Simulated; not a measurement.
## Compressing CsCdCl$_{3}$: a fit and a missing row

CsCdCl$_{3}$, Pm-3m, a = 5.257 Å. The structure is a COD entry; whether it is the stable form wasn't checked. The program: r2SCAN, PAW, 500 eV, Γ-centred 6×6×6 mesh on 5 atoms, Gaussian smearing 0.02 eV; no spin polarisation. Symmetry fixes shape and atoms, so the cell is only scaled; pressure is positive in compression.

| V (Å³/atom) | P (GPa) |
| --- | --- |
| 25.574 | ? |
| 26.446 | 4.24 |
| 27.318 | 2.58 |
| 28.190 | 1.18 |
| 29.062 | 0.01 |
| 29.933 | -0.97 |
| 30.805 | -1.79 |
| 31.968 | -2.68 |

Q: Take V0 = 29.062 Å³/atom, count pressures from its P0 = 0.01 GPa, fit the third-order Birch–Murnaghan form to the other rows, and predict the missing pressure.

A: With the Eulerian strain f = ½[(V0/V)^(2/3) − 1] and y = (P − P0)/[3f(1 + 2f)^(5/2)], the form is the line y = B0 + 1.5 B0 (B0′ − 4) f. Rows (f, y): 0.03245, 37.1; 0.02106, 36.7; 0.01026, 36.1; -0.00975, 35.2; -0.01904, 34.7; -0.03078, 34.1. Means f = 0.0007000, y = 35.650; Σ(Δf)² = 0.003004, ΣΔfΔy = 0.1440; the slope is their ratio. y = 35.62 + 47.93 f GPa, so B0 = 35.6 GPa and B0′ = 4 + 2 × (47.93)/(3 × 35.62) = 4.90. At V = 25.574, f = 0.04449, y = 37.75 and P = 6.25 GPa. The run gave 6.24 GPa, so the fit is 0.01 GPa too high, a small miss on the scale of the series.

Symmetry holds off the tilts and polar distortions that many cubic perovskites undergo.

Wall-clock times with 5 atoms in the input, where recorded: r2SCAN single point (7 runs), 13 to 16 s each; r2SCAN cell relaxation, 33 s. They ran on one thread of Arm Neoverse V1. Launch command: `dft run input.yaml --threads 1 --pin off --max-ram 2560MiB --backend cpu --events-out ev --progress --plain --runs-dir out`. This isn't a like-for-like benchmark. The hosts were shared, so the times are rough. The program was a development build.
